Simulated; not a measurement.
EuAl₂Si₂

**The experiment.** The Crystallography Open Database holds a measured cell of trigonal EuAl2Si2 (space group P-3m1) at 293 K (2000): a, c = 4.181, 7.259 Å, 21.98 Å³/atom.

Level of theory: DFT, PBE+U (U_eff = 6 eV on Eu 4f), scalar-relativistic, collinear spin; plane waves to 420 eV with PAW datasets, Γ-centred 8×8×4 mesh, 0.05 eV Gaussian smearing; PAW files: the program's generated set soft_2.

```
Eu Al Si
1.0
     4.19959    0.00000    0.00000
    -2.09980    3.63695    0.00000
     0.00000    0.00000    7.22132
Eu Al Si
1 2 2
Direct
  0.00000 0.00000 0.00000
  0.33333 0.66667 0.63015
  0.66667 0.33333 0.36985
  0.33333 0.66667 0.27038
  0.66667 0.33333 0.72962
```

The chain of runs began from a measured cell (COD), expanded in volume.

Magnetic state: ferromagnetic, site spin moments Eu 6.88 μB.

The cell above was scaled in volume, and shape and atoms were relaxed at each volume within its symmetry. Energies are counted from the cell above.

Cell and atoms are those of this level's equilibrium.

```tsv
V (Å³/atom)	ΔE (meV/atom)	P from the stress (GPa)
20.846	13.15	3.65
21.177	6.75	2.56
21.618	1.61	1.20
22.059	0.00	-0.01
22.500	1.51	-1.07
22.942	5.86	-2.06
23.603	17.20	-3.39
24.265	33.62	-4.53
```

Task: Do the energies and the pressures agree? Compare −ΔE/ΔV between neighbouring points (1 meV/Å³ = 0.1602 GPa) with the mean of their pressures.

Result: 
| interval (Å³/atom) | −ΔE/ΔV (GPa) | mean P (GPa) |
| --- | --- | --- |
| 20.85 to 21.18 | 3.1 | 3.1 |
| 21.18 to 21.62 | 1.9 | 1.9 |
| 21.62 to 22.06 | 0.6 | 0.6 |
| 22.06 to 22.50 | -0.5 | -0.5 |
| 22.50 to 22.94 | -1.6 | -1.6 |
| 22.94 to 23.60 | -2.7 | -2.7 |
| 23.60 to 24.27 | -4.0 | -4.0 |
They differ by 0.02 GPa at most.

Task: What do the two routes give for V0, B0 and B0′?

Result: A third-order Birch–Murnaghan fit of the energies: V0 = 22.06 Å³/atom, B0 = 57 GPa, B0′ = 4.0. A polynomial of P in ln V, with B = −dP/d ln V at P = 0: V0 = 22.06 Å³/atom, B0 = 57 GPa, B0′ = 4.2.

B0·V0 = 57.3 GPa × 22.06 Å³ = 7.89 eV/atom sets the scale: near the minimum ΔE ≈ ½ B0 V0 x², with x = V/V0 − 1, and a pressure of 0.6 GPa squeezes the volume by about 1 %. At the ends of the curve: x = −5.5 % predicts 12.0 meV/atom and the run gives 13.1; x = +10.0 % predicts 39.4 meV/atom and the run gives 33.6. The curve is steeper than the parabola on the compressed side and flatter on the expanded side: the bulk modulus rises with pressure.

**Comparison.** The computed cell (4.200, 7.221 Å, 22.06 Å³/atom) differs from the database's by +0.4 % in volume, about +0.1 % in length. The axes miss by +0.4 %, −0.5 %, so errors cancel in the volume. 

Scalar-relativistic only: spin–orbit splittings of the heavy atoms' levels are missing. The run wasn't fully tested for a lower electronic state. Site moments are of spin, integrated over atomic spheres. No antiparallel order was tried.

Run times: 8 of the runs behind this (inputs of 5 atoms) needed 14 to 29 s of wall time each (median 18 s), on 4 threads of Arm Neoverse V2. Launch command: `dft run input.yaml --threads 4 --pin off --max-ram 7168MiB --backend cpu --events-out ev --progress --plain --runs-dir out`. The hosts were shared, and the program was a development build.
